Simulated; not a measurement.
SnSb (Stistaite):

```
Sb Sn
1.0
     2.15341    1.24327    3.57375
    -2.15341    1.24327    3.57375
     0.00000   -2.48655    3.57375
Sb Sn
1 1
Direct
  0.50000 0.50000 0.50000
  0.00000 0.00000 0.00000
```

```yaml
Program: an electronic-structure code
Task: relaxation of cell and atoms
Functional: BLYP
Potentials_or_basis: all-electron LAPW, scalar-relativistic
Basis_error_allowed: 0.001 eV/atom
k_mesh: 8 × 8 × 8
Occupations: fermi-dirac, width 0.05 eV
Spin: no spin polarisation
```

At the start: volume 28.70 Å³/atom.

Question: Where does the relaxation end?

Answer: Over 5 steps the energy falls by 61.9 meV/atom and the volume is 32.31 Å³/atom (+12.6 %); space group Fm-3m (No. 225, to 0.05 Å).

Step by step:
| step | energy change (eV) | largest force (eV/Å) | volume (Å³) |
| --- | --- | --- | --- |
| 1 | 0.0000 | 0.0000 | 57.41 |
| 2 | -0.1226 | 0.0000 | 65.37 |
| 3 | -0.1237 | 0.0000 | 64.77 |
| 4 | -0.1238 | 0.0000 | 64.63 |
| 5 | -0.1238 | 0.0000 | 64.63 |

Final structure:
```
Sb Sn
1.0
     2.25226    1.30034    3.67774
    -2.25226    1.30034    3.67774
     0.00000   -2.60068    3.67774
Sb Sn
1 1
Cartesian
  0.0000 0.0000 5.5166
  0.0000 0.0000 0.0000
```

Caveat: the volume moved by +13 % from the deposited cell, more than functionals usually miss.

Time and hardware: the BLYP cell relaxation behind this (2 atoms in its input) took 33 s of wall time on one thread of AMD EPYC 9R14 (Zen 4), with a peak memory of 0.48 GiB. Launch command: `dft run input.yaml --threads 1 --pin off --max-ram 3072MiB --backend cpu --events-out ev --progress --plain --runs-dir out`. The host was shared with other jobs. The program was a development build.
